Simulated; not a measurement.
Crystal: YNi2P2.

```
Y Ni P
1.0
    -1.92950    1.92950    4.66600
     1.92950   -1.92950    4.66600
     1.92950    1.92950   -4.66600
Y Ni P
1 2 2
Direct
  0.00000 0.00000 0.00000
  0.25000 0.75000 0.50000
  0.75000 0.25000 0.50000
  0.62500 0.62500 0.00000
  0.37500 0.37500 0.00000
```

```yaml
Program: an electronic-structure code
Task: relaxation of cell and atoms
Functional: PBE
Dispersion: D3(BJ)
Potentials_or_basis: built-in PAW
Cutoff: "420 eV (not typed: the program's choice for these potentials)"
k_mesh: 7 × 7 × 7
Occupations: fermi-dirac, width 0.05 eV
Spin: collinear spin, ferromagnetic start
Starting_moments: "[0.0, 1.0, 1.0, 0.0, 0.0] μB"
```

At the start: volume 13.90 Å³/atom.

Problem. How do energy, volume and symmetry change on relaxing?

Solution. It ends after 6 steps and the volume is 13.63 Å³/atom (-1.9 %); space group I4/mmm (No. 139, to 0.05 Å); moment 0.00 μB per cell.

The path:
```tsv
step	energy change (eV)	largest force (eV/Å)	volume (Å³)
1	0.0000	0.3033	69.49
2	-0.0165	0.1569	68.42
3	-0.0182	0.0359	68.09
4	-0.0183	0.0163	68.19
5	-0.0183	0.0002	68.16
6	-0.0180	0.0001	68.16
```

Final structure:
```
Y Ni P
1.0
    -1.91367    1.91367    4.65307
     1.91367   -1.91367    4.65307
     1.91367    1.91367   -4.65307
Y Ni P
1 2 2
Direct
  0.00000 0.00000 0.00000
  0.25000 0.75000 0.50000
  0.75000 0.25000 0.50000
  0.62259 0.62259 0.00000
  0.37741 0.37741 0.00000
```

Caveat: the plane-wave basis is chosen anew once the cell has moved, so the energies of steps on either side of that aren't comparable; pairwise dispersion overbinds metals, which lowers pressure and volume; the starting moments weren't kept.

The PBE+D3(BJ) cell relaxation behind this (5 atoms in its input) took 51 s of wall time on 2 threads of Arm Neoverse V2, with a peak memory of 0.52 GiB. Launch command: `dft run input.yaml --threads 2 --pin off --max-ram 5632MiB --backend cpu --events-out ev --progress --plain --runs-dir out`. The host was shared with other jobs. The program was a development build.
